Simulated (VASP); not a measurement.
BaC2:

```
Ba C
1.0
     2.61882    1.51197    2.48595
    -2.61882    1.51197    2.48595
     0.00000   -3.02395    2.48595
Ba C
1 2
Cartesian
  0.0000 0.0000 0.0000
  0.0000 0.0000 3.0955
  0.0000 0.0000 4.3624
```

The cell comes from a database or a generator and needn't be the stable form of this composition.

| Property | Result |
| --- | --- |
| Program | VASP 6.6.1 |
| Task | single point |
| Functional | PBE |
| Potentials or basis | VASP PAW PBE potentials, release 64 (Ba_sv, C) |
| Cutoff | 520 eV |
| k mesh | 7 × 7 × 7 |
| Occupations | fermi-dirac, width 0.05 eV |
| Spin | no spin polarisation |

On this cell: pressure 0.2 GPa; largest force 0.030 eV/Å; band gap on the k mesh 1.44 eV, indirect (least direct gap 2.24 eV).

The same run follows on a disturbed copy (atoms moved at random, drawn with an rms of 0.05 Å):

```
CELL_PARAMETERS angstrom
2.61882 1.51197 2.48595
-2.61882 1.51197 2.48595
0.00000 -3.02395 2.48595
ATOMIC_POSITIONS crystal
Ba 0.00376 0.00975 0.99593
C 0.40320 0.41974 0.41327
C 0.58948 0.58107 0.58798
```

What changes?

The energy moves by +14.2 meV/atom; pressure -2.0 GPa; largest force 2.206 eV/Å; band gap on the k mesh 1.34 eV, indirect (least direct gap 1.98 eV).

Forces in eV/Å, atoms in the order of the input:
```
Ba   0.010 -0.062 -0.055
C    0.217  0.029  2.195
C   -0.227  0.033 -2.141
```

Stress tensor (GPa, compression positive):
```
 0.46  0.16  0.04
 0.16  0.53  0.00
 0.04  0.00 -6.99
```

Caveats: spin-orbit coupling is left out, which moves the levels of the heavy elements; an odd mesh through Γ misses points on the zone boundary, where band edges often lie.

Of two timed runs behind this (PBE single point; inputs of 3 atoms), the shorter needed 22 s of wall time and the longer 79 s, on one MPI rank of AMD EPYC 9R45 (Zen 5). Launch command: `mpirun -np 1 vasp_std > vasp.out`. The hosts were shared with other jobs.
